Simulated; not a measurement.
# SiO$_{2}$ (Pbcn), symmetry broken, then relaxed

Level of theory: DFT r2SCAN, scalar-relativistic, plane waves, PAW. The runs took a 500 eV cutoff, a Γ-centred 6×4×6 mesh and Gaussian smearing (0.05 eV). No spin polarisation. Energies are free energies at this smearing, counted from the undisturbed cell; pressure is positive in compression.

The undisturbed cell (relaxed at this level; this form isn't the usual structure):

```
CELL_PARAMETERS angstrom
4.07201 0.00000 0.00000
0.00000 5.03014 0.00000
0.00000 0.00000 4.48296
ATOMIC_POSITIONS crystal
Si 0.50000 0.34809 0.75000
Si 0.00000 0.15191 0.25000
Si 0.50000 0.65191 0.25000
Si 0.00000 0.84809 0.75000
O 0.26883 0.61795 0.58036
O 0.76883 0.88205 0.41964
O 0.23117 0.88205 0.08036
O 0.73117 0.61795 0.91964
O 0.26883 0.38205 0.08036
O 0.76883 0.11795 0.91964
O 0.23117 0.11795 0.58036
O 0.73117 0.38205 0.41964
```

The atoms are displaced (Å, in the unstrained cell):

| atom | ux | uy | uz |
| --- | --- | --- | --- |
| Si1 | -0.034 | 0.162 | 0.123 |
| Si2 | 0.054 | 0.233 | 0.155 |
| Si3 | 0.126 | -0.137 | -0.298 |
| Si4 | -0.146 | -0.024 | 0.042 |
| O5 | -0.011 | -0.004 | -0.147 |
| O6 | -0.136 | 0.022 | 0.173 |
| O7 | -0.088 | -0.184 | 0.164 |
| O8 | -0.038 | 0.304 | -0.117 |
| O9 | -0.055 | -0.248 | 0.034 |
| O10 | 0.110 | -0.036 | -0.168 |
| O11 | 0.248 | -0.152 | 0.093 |
| O12 | -0.030 | 0.064 | -0.054 |

The cell is strained by (-0.0032, -0.0089, -0.0008, 0.0068, 0.0040, -0.0272) (xx, yy, zz, yz, xz, xy; engineering shear). Cell and atoms are then relaxed.

Q: Does the relaxation return to the undisturbed structure?

A: Yes (up to a choice of domain or origin): same space group and volume, and an energy 0.0 meV/atom from it. The disturbance itself cost 1043.1 meV/atom. The final space group reads Pbcn (tolerance 0.05 Å) and the volume changes by 0.01 %.

Final structure:

```yaml
crystal:
  lattice:
    - [4.07156, -0.00010, 0.00013]
    - [-0.00010, 5.03081, -0.00002]
    - [0.00014, -0.00002, 4.48323]
  atoms:
    - { symbol: Si, position: [0.49997, 0.34817, 0.75004] }
    - { symbol: Si, position: [0.00001, 0.15183, 0.25003] }
    - { symbol: Si, position: [0.50001, 0.65180, 0.24996] }
    - { symbol: Si, position: [0.00001, 0.84818, 0.74997] }
    - { symbol: O, position: [0.26886, 0.61802, 0.58042] }
    - { symbol: O, position: [0.76884, 0.88200, 0.41958] }
    - { symbol: O, position: [0.23115, 0.88205, 0.08041] }
    - { symbol: O, position: [0.73119, 0.61795, 0.91957] }
    - { symbol: O, position: [0.26882, 0.38206, 0.08043] }
    - { symbol: O, position: [0.76888, 0.11796, 0.91960] }
    - { symbol: O, position: [0.23114, 0.11800, 0.58040] }
    - { symbol: O, position: [0.73113, 0.38197, 0.41958] }
```

The relaxation, step by step (energy from the first step; small jumps at an unchanged geometry come where the plane waves are selected anew for the new cell):

```csv
step,ΔE (meV/atom),largest force component (eV/Å),pressure (GPa)
1,0.0,15.770,35.71
2,-621.3,8.231,9.19
3,-989.0,2.565,18.97
4,-1042.6,0.101,-1.07
5,-1042.9,0.036,0.18
6,-1043.0,0.008,-0.01
7,-1043.1,0.008,-0.04
```

Frames along the relaxation (Å, eV/Å):

```xyz
12
Lattice="4.059 -0.055 0.008 -0.068 4.985 0.017 0.009 0.015 4.479" Properties=species:S:1:pos:R:3:forces:R:3 pbc="T T T" step=1
Si    1.976    1.880    3.493   -1.782   -7.376   -9.580
Si    0.043    0.992    1.278   -4.653  -10.864    6.269
Si    2.114    3.088    0.837   -5.595    7.487   14.774
Si   -0.197    4.218    3.416   15.770    9.954   -8.786
O     1.042    3.070    2.465   -0.520   -3.338    4.489
O     2.929    4.386    2.073    2.752    0.031   -5.673
O     0.794    4.205    0.540    0.741   -0.943   -3.625
O     2.891    3.356    4.020   -9.395  -14.661    5.057
O     1.015    1.646    0.401    8.344    7.709   -6.125
O     3.231    0.521    3.960   -2.701    7.395    5.237
O     1.185    0.431    2.696   -3.996    4.248   -0.931
O     2.915    1.934    1.838    1.035    0.356   -1.104
12
Lattice="4.195 -0.015 0.034 -0.022 4.938 0.001 0.038 0.001 4.516" Properties=species:S:1:pos:R:3:forces:R:3 pbc="T T T" step=2
Si    2.077    1.815    3.472   -0.709   -4.154   -5.029
Si    0.086    0.930    1.255   -2.303   -7.211    2.262
Si    2.192    3.112    0.958   -3.829    4.818    8.231
Si   -0.131    4.200    3.420    7.828    3.918   -3.515
O     1.093    2.983    2.592    0.640   -0.866    1.325
O     3.191    4.374    2.023    0.488    0.022   -2.868
O     0.877    4.153    0.446    0.221    0.603   -1.300
O     3.023    3.288    4.111   -3.571   -7.972    1.384
O     1.127    1.670    0.381    4.527    4.931   -2.175
O     3.354    0.616    4.078   -1.772    3.656    2.766
O     1.116    0.511    2.686   -1.616    1.496   -1.034
O     3.066    1.909    1.852    0.093    0.758   -0.048
12
Lattice="4.010 0.011 -0.002 0.013 4.949 0.020 -0.002 0.018 4.412" Properties=species:S:1:pos:R:3:forces:R:3 pbc="T T T" step=3
Si    1.972    1.766    3.338    0.308   -1.115   -1.544
Si    0.028    0.790    1.124   -0.702   -1.997    0.310
Si    2.061    3.230    1.073   -1.244    0.770    2.145
Si   -0.047    4.205    3.342    2.379    1.273   -1.131
O     1.072    3.055    2.559   -0.022   -0.102    0.441
O     3.073    4.389    1.884    0.179    0.118   -0.690
O     0.930    4.332    0.387    0.014    0.211   -0.293
O     2.945    3.152    4.055   -1.124   -2.565    0.396
O     1.073    1.832    0.377    1.160    2.027   -0.731
O     3.093    0.623    4.034   -0.341    0.683    0.746
O     0.967    0.568    2.570   -0.542    0.344   -0.007
O     2.948    1.910    1.835   -0.067    0.352    0.360
12
Lattice="4.069 -0.001 0.002 -0.001 5.044 0.010 0.003 0.009 4.485" Properties=species:S:1:pos:R:3:forces:R:3 pbc="T T T" step=4
Si    2.034    1.763    3.368    0.027    0.022    0.050
Si    0.001    0.765    1.122   -0.025    0.049   -0.015
Si    2.035    3.288    1.129   -0.004    0.020   -0.033
Si    0.000    4.287    3.373    0.016   -0.021    0.024
O     1.091    3.122    2.613    0.083   -0.012   -0.071
O     3.124    4.454    1.891    0.092   -0.010    0.055
O     0.942    4.451    0.372   -0.069   -0.016   -0.061
O     2.980    3.123    4.131   -0.073    0.043    0.042
O     1.090    1.930    0.367    0.069   -0.049   -0.044
O     3.128    0.603    4.126    0.062   -0.008    0.051
O     0.946    0.599    2.607   -0.101   -0.012   -0.059
O     2.978    1.932    1.885   -0.078   -0.006    0.062
12
Lattice="4.075 0.001 -0.001 0.001 5.024 -0.003 -0.001 -0.003 4.484" Properties=species:S:1:pos:R:3:forces:R:3 pbc="T T T" step=5
Si    2.038    1.747    3.361   -0.013    0.009    0.010
Si    0.000    0.763    1.120    0.004   -0.001    0.013
Si    2.038    3.276    1.119    0.003   -0.012   -0.007
Si   -0.001    4.258    3.360    0.005    0.009   -0.012
O     1.097    3.103    2.599   -0.034    0.018    0.029
O     3.135    4.431    1.879   -0.035   -0.003   -0.028
O     0.942    4.431    0.356    0.020    0.014    0.036
O     2.978    3.104    4.123    0.024   -0.017   -0.034
O     1.097    1.919    0.357   -0.023    0.014    0.031
O     3.133    0.591    4.124   -0.015   -0.014   -0.032
O     0.940    0.591    2.601    0.031    0.000    0.021
O     2.978    1.919    1.881    0.035   -0.017   -0.027
12
Lattice="4.072 0.000 0.000 0.000 5.031 0.000 0.000 0.000 4.483" Properties=species:S:1:pos:R:3:forces:R:3 pbc="T T T" step=6
Si    2.036    1.752    3.363    0.004   -0.002   -0.006
Si    0.000    0.764    1.121   -0.003   -0.002   -0.003
Si    2.036    3.279    1.121    0.000    0.007    0.005
Si    0.000    4.267    3.362   -0.001   -0.001    0.003
O     1.095    3.109    2.602    0.001   -0.008   -0.003
O     3.130    4.437    1.881    0.000    0.003    0.002
O     0.941    4.437    0.360    0.003    0.000   -0.003
O     2.977    3.109    4.123   -0.002   -0.002    0.004
O     1.095    1.922    0.361    0.001    0.001   -0.004
O     3.131    0.593    4.123   -0.005    0.000    0.001
O     0.941    0.594    2.602    0.002   -0.002    0.000
O     2.977    1.922    1.881   -0.001    0.007    0.003
12
Lattice="4.072 0.000 0.000 0.000 5.031 0.000 0.000 0.000 4.483" Properties=species:S:1:pos:R:3:forces:R:3 pbc="T T T" step=7
Si    2.036    1.752    3.363    0.004   -0.002   -0.006
Si    0.000    0.764    1.121   -0.003   -0.002   -0.003
Si    2.036    3.279    1.121    0.000    0.006    0.005
Si    0.000    4.267    3.362   -0.001   -0.001    0.003
O     1.095    3.109    2.602    0.001   -0.008   -0.003
O     3.130    4.437    1.881    0.000    0.003    0.002
O     0.941    4.437    0.360    0.003    0.000   -0.003
O     2.977    3.109    4.123   -0.002   -0.002    0.004
O     1.095    1.922    0.361    0.001    0.001   -0.004
O     3.131    0.593    4.123   -0.005    0.000    0.001
O     0.941    0.594    2.602    0.002   -0.002    0.000
O     2.977    1.922    1.881   -0.001    0.007    0.002
```

Cost: 3 runs of about 8.1 core-minutes in all, on Intel Xeon Platinum 8488C (Sapphire Rapids) (shared hosts).